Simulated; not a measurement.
Zn: the effect of functional

Crystal: Zn.

```
Zn
1.0
     0.00000    1.96478    1.96478
     1.96478    0.00000    1.96478
     1.96478    1.96478    0.00000
Zn
1
Direct
  0.00000 0.00000 0.00000
```

This isn't the form of Zn at room conditions, which is hcp.

Alike in all runs:

| Quantity | Value |
| --- | --- |
| Program | unnamed code |
| Task | band structure |
| Potentials or basis | all-electron LAPW, scalar-relativistic |
| Cutoff | 240 eV (chosen from the basis error) |
| Basis error allowed | 0.001 eV/atom |
| k mesh | 12 × 12 × 12 |
| Occupations | fermi-dirac, width 0.05 eV |
| Spin | no spin polarisation |

Q: One run gave: pressure -5.2 GPa. Which functional did it use?
A. PBEsol
B. LDA
C. r2SCAN

A: A.

```csv
functional,pressure (GPa)
PBEsol,-5.2
LDA,-8.5
r2SCAN,-4.6
```

Timing: 3 timed runs behind this took 6.1 to 8 s of wall time each, on one thread of Arm Neoverse V1. The hosts were shared, so the times are rough. The program was a development build.
